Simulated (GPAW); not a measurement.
# CeTe2 (P4/nmm) in GPAW: single point with PBE

Aim: the single point of CeTe2 with PBE.

Everything below comes from runs of GPAW 26.7.0. Logs are shortened: lines on timing, memory, paths and dates and some standing lists are left out, and cuts for length are marked. The log counts tension as positive stress, the text compression.

## (1) The crystal as given

It takes space group P4/nmm (No. 129, tetragonal). The conventional cell has a = 4.520 Å, b = 4.520 Å, c = 9.120 Å, α = 90.00°, β = 90.00°, γ = 90.00°. Ce (site symmetry 4mm) has 9 Te at 3.28 to 3.36 Å as nearest neighbours. Te (site symmetry 4mm) has 5 Ce at 3.33 to 3.36 Å as nearest neighbours. Around Te (site symmetry -4m2) lie 4 Te at 3.20 Å and 4 Ce at 3.28 Å.

## (2) Single point, PBE, collinear spin, ferromagnetic start

File run.py:

```python
from ase import Atoms
from ase.dft.bandgap import bandgap
from ase.io import write
from ase.units import Bohr, GPa
from gpaw import GPAW, PW
from gpaw.elf import elf_from_dft_calculation

atoms = Atoms(['Ce', 'Ce', 'Te', 'Te', 'Te', 'Te'],
              cell=[[4.52, 0.0, 0.0],
                    [0.0, 4.52, 0.0],
                    [0.0, 0.0, 9.12]],
              scaled_positions=[[0.0, 0.5, 0.74],
                                [0.5, 0.0, 0.26],
                                [0.0, 0.5, 0.375],
                                [0.5, 0.0, 0.625],
                                [0.5, 0.5, 0.0],
                                [0.0, 0.0, 0.0]],
              pbc=True)
atoms.set_initial_magnetic_moments([1.0, 1.0, 0.0, 0.0, 0.0, 0.0])

calc = GPAW(mode=PW(800),
            xc='PBE',
            kpts={'size': (6, 6, 3), 'gamma': True},
            occupations={'name': 'methfessel-paxton', 'order': 0, 'width': 0.011},
            nbands=48,
            convergence={'density': 1e-05, 'energy': 1e-05},
            maxiter=150,
            txt='gpaw.txt')
atoms.calc = calc
energy = atoms.get_potential_energy()
forces = atoms.get_forces()
stress = atoms.get_stress()
calc.write('gs.gpw')
write('result.traj', atoms)
print(f'Energy: {energy:.6f} eV')
print('Forces (eV/A):')
print(forces.round(4))
print('Stress (GPa):', (stress / GPa).round(3))
print('Moments:', calc.get_magnetic_moments().round(3))
print('Fermi level:', round(calc.get_fermi_level(), 4), 'eV')
print(f'Gap: {bandgap(calc)[0]:.4f} eV, direct: {bandgap(calc, direct=True)[0]:.4f} eV')

# fields on the real-space grid
write('density.cube', atoms, data=calc.get_pseudo_density() * Bohr**3)
write('potential.cube', atoms, data=calc.get_electrostatic_potential())
write('spin.cube', atoms, data=(calc.get_pseudo_density(spin=0) - calc.get_pseudo_density(spin=1)) * Bohr**3)
write('elf.cube', atoms, data=elf_from_dft_calculation(calc).data)
```

Potentials or basis: GPAW PAW data sets (gpaw-data 1.2.1), pw.

On the command line:

```sh
OMP_NUM_THREADS=1 python run.py
```

gpaw.txt:

```text
__  _  _
 | _ |_)|_||  |
 |__||  | ||/\| - 26.7.0

Input parameters:
  mode=PW(ecut=800.0),
  convergence={'density': 1e-05, 'energy': 1e-05},
  kpts=MonkhorstPack(size=(6, 6, 3), gamma=True),
  maxiter=150,
  nbands=48,
  occupations=Occupations(name='methfessel-paxton', order=0, width=0.011),
  xc=XC(name='PBE')

Diagonalizing LCAO Hamiltonian
Converting LCAO to pw mode
    .----------.
   /|          |
  / |          |
 *  |          |
 |Ce|          |
 |  |          |
 |  |          |
 |  | Te       |
 |Te|          |
 |  |          |
 |  |          |
 |  .-Ce-------.
 | /          /
 |/     Te   /
 Te---------*

Atoms  # Å, Bohr magnetons
|   | symbol |        x |        y |        z |    initial magnetic moments |
|---|--------|----------|----------|----------|-----------------------------|
| 0 |     Ce | 0.000000 | 2.260000 | 6.748800 | ( 0.0000,  0.0000,  1.0000) |
| 1 |     Ce | 2.260000 | 0.000000 | 2.371200 | ( 0.0000,  0.0000,  1.0000) |
| 2 |     Te | 0.000000 | 2.260000 | 3.420000 | ( 0.0000,  0.0000,  0.0000) |
| 3 |     Te | 2.260000 | 0.000000 | 5.700000 | ( 0.0000,  0.0000,  0.0000) |
| 4 |     Te | 2.260000 | 2.260000 | 0.000000 | ( 0.0000,  0.0000,  0.0000) |
| 5 |     Te | 0.000000 | 0.000000 | 0.000000 | ( 0.0000,  0.0000,  0.0000) |

Unit cell  # Å
| periodic |        x |        y |        z |  lengths |    angles |
|----------|----------|----------|----------|----------|-----------|
|      yes | 4.520000 | 0.000000 | 0.000000 | 4.520000 | 90.000000 |
|      yes | 0.000000 | 4.520000 | 0.000000 | 4.520000 | 90.000000 |
|      yes | 0.000000 | 0.000000 | 9.120000 | 9.120000 | 90.000000 |

Number of symmetries: 8
Symmetry operations  # r_c * U_cc + t_c -> r_c
|   | kind |            matrix            |
|---|------|------------------------------|
| 0 |  E   |  1, 0, 0,  0, 1, 0,  0, 0, 1 |
| 1 |  σ   |  1, 0, 0,  0,-1, 0,  0, 0, 1 |
| 2 |  C2  |  0, 1, 0,  1, 0, 0,  0, 0,-1 |
| 3 |  S4  |  0, 1, 0, -1, 0, 0,  0, 0,-1 |
| 4 |  S4  |  0,-1, 0,  1, 0, 0,  0, 0,-1 |
| 5 |  C2  |  0,-1, 0, -1, 0, 0,  0, 0,-1 |
| 6 |  σ   | -1, 0, 0,  0, 1, 0,  0, 0, 1 |
| 7 |  C2  | -1, 0, 0,  0,-1, 0,  0, 0, 1 |

BZ-sampling:
  Number of BZ points: 108
  Number of IBZ points: 20

  Monkhorst-Pack size: [6, 6, 3]
  Monkhorst-Pack shift: [0.08333333333333333, 0.08333333333333333, 0.0]

K-points  # in reciprocal-cell coordinates
|     |                                coordinates |     weight |
|-----|--------------------------------------------|------------|
|   0 | (  0.00000000,   0.00000000,   0.00000000) | 0.00925926 |
|   1 | (  0.00000000,   0.00000000,   0.33333333) | 0.01851852 |
|   2 | (  0.16666667,   0.00000000,   0.00000000) | 0.03703704 |
[... 109 lines left out ...]
poisson solver:
  ecut: 6400.0  # eV

xc functional:
  name: PBE with 2 nearest neighbor stencil

convergence criteria:
- Maximum integral of absolute [dens]ity change: 1e-05 electrons / valence electron
- Maximum [total energy] change in last 3 cyles: 1e-05 eV / valence electron
- Maximum integral of absolute [eigenst]ate change: 4e-08 eV^2 / valence electron
maximum number of iterations: 150

SCF iterations
|iter     | |      energy | eigst |  dens |  magmom |
|---------|-|-------------|-------|-------|---------|
|iter:   1| |  -77.797180 | -0.14 |       |  +1.9879|
|iter:   2| |  -37.563010 | +0.50 | -0.05 |  +2.1579|
|iter:   3| |  -34.748701 | -1.07 | -0.71 |  +2.0753|
|iter:   4| |  -32.433311 | -0.62 | -0.77 |  +1.7951|
|iter:   5| |  -31.576223 | -1.42 | -0.92 |  +1.8717|
|iter:   6| |  -32.561371 | -1.13 | -1.18 |  +1.6923|
|iter:   7| |  -31.569180 | -1.82 | -0.88 |  +1.7784|
|iter:   8| |  -31.596474 | -2.34 | -1.29 |  +1.7541|
|iter:   9| |  -31.506094 | -2.39 | -1.47 |  +1.7279|
|iter:  10| |  -31.495609 | -3.33 | -1.91 |  +1.7246|
|iter:  11| |  -31.494027 | -4.32 | -2.20 |  +1.7168|
|iter:  12| |  -31.490410 | -3.56 | -2.27 |  +1.7016|
|iter:  13| |  -31.490794 | -4.15 | -2.51 |  +1.6665|
|iter:  14| |  -31.491093 | -4.61 | -2.65 |  +1.6398|
|iter:  15| |  -31.490996c| -4.39 | -2.59 |  +1.6065|
|iter:  16| |  -31.491012c| -5.58 | -3.13 |  +1.5905|
|iter:  17| |  -31.491013c| -6.36 | -3.53 |  +1.5859|
|iter:  18| |  -31.491015c| -6.97 | -3.92 |  +1.5828|
|iter:  19| |  -31.491015c| -7.55c| -4.40 |  +1.5819|
|iter:  20| |  -31.491016c| -7.87c| -4.76 |  +1.5817|
|iter:  21| |  -31.491016c| -8.13c| -4.61 |  +1.5816|
|iter:  22| |  -31.491016c| -8.52c| -5.17c|  +1.5816|

Converged in 22 steps
Energy contributions relative to reference atoms: (reference = -1221371.379065)

Energy contributions:
  Kinetic:          44.366543
  Coulomb:         -42.245768
  Zero:             -0.040605
  External:          0.000000
  Xc:              -33.569671
  Entropy:          -0.003030
  Spinorbit:         0.000000
  ----------------------------
  Free energy:     -31.492530
  Extrapolated:    -31.491016

dipole moment: (-67.205474, -67.205474, -77.814894)  # |e|*Ang

Total magnetic moment: (0.000000, 0.000000, 1.581566)

Local magnetic moments
|        x |        y |         z |
|----------|----------|-----------|
| 0.000000 | 0.000000 |  0.756076 |  # Ce   0
| 0.000000 | 0.000000 |  0.756076 |  # Ce   1
| 0.000000 | 0.000000 | -0.026368 |  # Te   2
| 0.000000 | 0.000000 | -0.026368 |  # Te   3
| 0.000000 | 0.000000 | -0.015348 |  # Te   4
| 0.000000 | 0.000000 | -0.015348 |  # Te   5

Fermi level: 8.458
Eigenvalues  # (at kpt = [0.000, 0.000, 0.000])
| band index |      eig [eV] | occ [0-1] |      eig [eV] | occ [0-1] |
|------------|---------------|-----------|---------------|-----------|
|          0 |       -26.728 |     1.000 |       -26.337 |     1.000 |
|        ... |               |           |               |           |
|         16 |         5.893 |     1.000 |         5.974 |     1.000 |
|         17 |         6.114 |     1.000 |         6.126 |     1.000 |
|         18 |         6.114 |     1.000 |         6.126 |     1.000 |
|         19 |         7.298 |     1.000 |         7.368 |     1.000 |
|         20 |         7.298 |     1.000 |         7.368 |     1.000 |
|         21 |         7.979 |     1.000 |         7.984 |     1.000 |
|         22 |         8.210 |     1.000 |         8.515 |     0.000 |
|         23 |         8.442 |     0.977 |         8.850 |     0.000 |
|         24 |         8.442 |     0.977 |         8.858 |     0.000 |
|         25 |         8.465 |     0.179 |         8.858 |     0.000 |
|         26 |         8.466 |     0.156 |         8.920 |     0.000 |
|         27 |         8.508 |     0.000 |         8.937 |     0.000 |
|         28 |         8.519 |     0.000 |         8.968 |     0.000 |
|         29 |         8.553 |     0.000 |         8.968 |     0.000 |
|         30 |         8.555 |     0.000 |         8.976 |     0.000 |
|        ... |               |           |               |           |
|         47 |        12.363 |     0.000 |        12.508 |     0.000 |

No gap
No difference between direct/indirect transitions

Forces  # eV/Ang
|       x |       y |        z |
|---------|---------|----------|
| 0.00000 | 0.00000 | -0.45455 |  # Ce   0
| 0.00000 | 0.00000 |  0.45455 |  # Ce   1
| 0.00000 | 0.00000 | -0.32174 |  # Te   2
| 0.00000 | 0.00000 |  0.32174 |  # Te   3
| 0.00000 | 0.00000 |  0.00000 |  # Te   4
| 0.00000 | 0.00000 |  0.00000 |  # Te   5

Stress tensor  # eV/Ang^3
|        x |        y |        z |
|----------|----------|----------|
| 0.001767 | 0.000000 | 0.000000 |
| 0.000000 | 0.001767 | 0.000000 |
| 0.000000 | 0.000000 | 0.005271 |

# Writing to gs.gpw (mode='')
```

stdout:

```text
Energy: -31.491016 eV
Forces (eV/A):
[[ 0.      0.     -0.4545]
 [ 0.      0.      0.4545]
 [ 0.      0.     -0.3217]
 [ 0.      0.      0.3217]
 [ 0.      0.      0.    ]
 [ 0.      0.      0.    ]]
Stress (GPa): [0.283 0.283 0.845 0.    0.    0.   ]
Moments: [ 0.756  0.756 -0.026 -0.026 -0.015 -0.015]
Fermi level: 8.4577 eV
Gap: 0.0000 eV, direct: 0.0000 eV
```

Run time: 12 min. Hardware: 1 thread of Arm Neoverse V1, shared host; peak memory 0.66 GiB.

Results:

```
Free energy            : -31.4925 eV
Pressure               : -0.5 GPa
Largest force          : 0.455 eV/Å
Band gap on the k mesh : none (metal or under the smearing width)
Net moment             : 1.58 μB per cell
Site moments           : Ce +0.76; Te -0.03, -0.02 μB
```

Forces on the atoms (eV/Å):
```
Ce   0.000  0.000 -0.455
Ce   0.000  0.000  0.455
Te   0.000  0.000 -0.322
Te   0.000  0.000  0.322
Te   0.000  0.000  0.000
Te   0.000  0.000  0.000
```

Levels at points of the mesh, in eV from the Fermi level:
Spin up:
| k point | band 22 | band 23 | band 24 | band 25 | band 26 | band 27 | band 28 | band 29 |
| --- | --- | --- | --- | --- | --- | --- | --- | --- |
| (0.00, 0.00, 0.00) | -0.48 | -0.25 | -0.02 | -0.02 | 0.01 | 0.01 | 0.05 | 0.06 |
| (0.50, 0.00, 0.00) | -2.20 | -1.92 | -1.92 | -0.01 | -0.01 | 0.09 | 0.09 | 0.10 |
| (0.50, 0.50, 0.00) | -1.75 | -0.01 | -0.01 | 0.02 | 0.02 | 0.06 | 0.06 | 0.07 |
Spin down:
| k point | band 19 | band 20 | band 21 | band 22 | band 23 | band 24 | band 25 | band 26 | band 27 | band 28 |
| --- | --- | --- | --- | --- | --- | --- | --- | --- | --- | --- |
| (0.00, 0.00, 0.00) | -2.33 | -1.09 | -1.09 | -0.47 | 0.06 | 0.39 | 0.40 | 0.40 | 0.46 | 0.48 |
| (0.50, 0.00, 0.00) | -2.30 | -2.30 | -2.19 | -2.19 | -1.90 | -1.90 | 0.52 | 0.52 | 0.56 | 0.56 |
| (0.50, 0.50, 0.00) | -2.61 | -2.61 | -1.71 | -1.71 | 0.50 | 0.50 | 0.51 | 0.51 | 0.60 | 0.60 |

Caveat: one-centre terms of the f shell are cut off; the magnetic or orbital state may not be the lowest; spin-orbit coupling is left out, which moves the levels of the heavy elements; without U or exact exchange the f levels are misplaced, which can close gaps and shift moments and volumes.
